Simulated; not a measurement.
A crystal relaxed with r2SCAN+rVV10 in a plane-wave code has space group R-3m:H (No. 166) and a = 3.395 Å, c = 13.708 Å.

| atom | site | x | y | z |
| --- | --- | --- | --- | --- |
| Na | 3a | 0.0000 | 0.0000 | 0.0000 |
| Xx | 3b | 0.6667 | 0.3333 | 0.8333 |
| F | 6c | 0.6667 | 0.3333 | 0.7506 |

With r2SCAN the valence top lies at T and the conduction bottom at Γ, 7.88 eV higher; the smallest vertical gap, at Γ, is 7.97 eV. The HSE06 gap is direct at Γ: 9.31 eV. Meshes: r2SCAN 8×8×8, HSE06 6×6×6. r2SCAN's ε∞ is 1.6 along x and y, 1.8 along z.

Q: Which element is Xx?
A. Cl
B. H
C. Br
D. Li

A: B. Xx is H: NaHF2 (started from an entry of an open crystallographic database) with hydrogen sites as listed. Na has 6 F at 2.27 Å; H has 2 F at 1.13 Å; F has 1 H at 1.13 Å and 3 Na at 2.27 Å.

Spin-unpolarised throughout; all numbers are computed.

Run times: 8 timed runs behind this (inputs of 4 atoms) took 3.4 s to 2.8 min of wall time each (median 40 s), on 2 threads (processor not recorded). The program was a development build.
